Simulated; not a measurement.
**ScAg: a sweep of one setting**

```
Sc Ag
1.0
     3.42110    0.00000    0.00000
     0.00000    3.42110    0.00000
     0.00000    0.00000    3.42110
Sc Ag
1 1
Direct
  0.50000 0.50000 0.50000
  0.00000 0.00000 0.00000
```

Atom numbers follow the list: Sc1, Ag2.

Structure from Materials Project entry mp-11237 (possibly hypothetical), not relaxed further.

Level of theory: DFT, PBEsol, all-electron LAPW, scalar-relativistic.

Sampling and basis: a Γ-centred 10×10×10 k mesh, Fermi–Dirac smearing of 0.05 eV, basis error target 0.25 meV/atom, no spin polarisation. One setting is then changed at a time.

```
basis error target (meV/atom)  free energy less the base's (meV/atom)  P (GPa)  cutoff chosen (eV)
                  0.25 (base)                                     0.0    -2.81                 247
                            3                                     0.4    -2.81                 188
                           10                                     1.3    -2.80                 162
                           30                                     4.0    -2.77                 139
                          0.1                                     0.0    -2.81                 270
```

Timing: 5 timed runs behind this (inputs of 2 atoms) took 7.6 to 23 s of wall time each (median 11 s), on one thread (processor not recorded). Launch command: `dft run input.yaml --threads 1 --pin off --max-ram 2048MiB --backend cpu --events-out ev --progress --plain --runs-dir out`. The program was a development build.
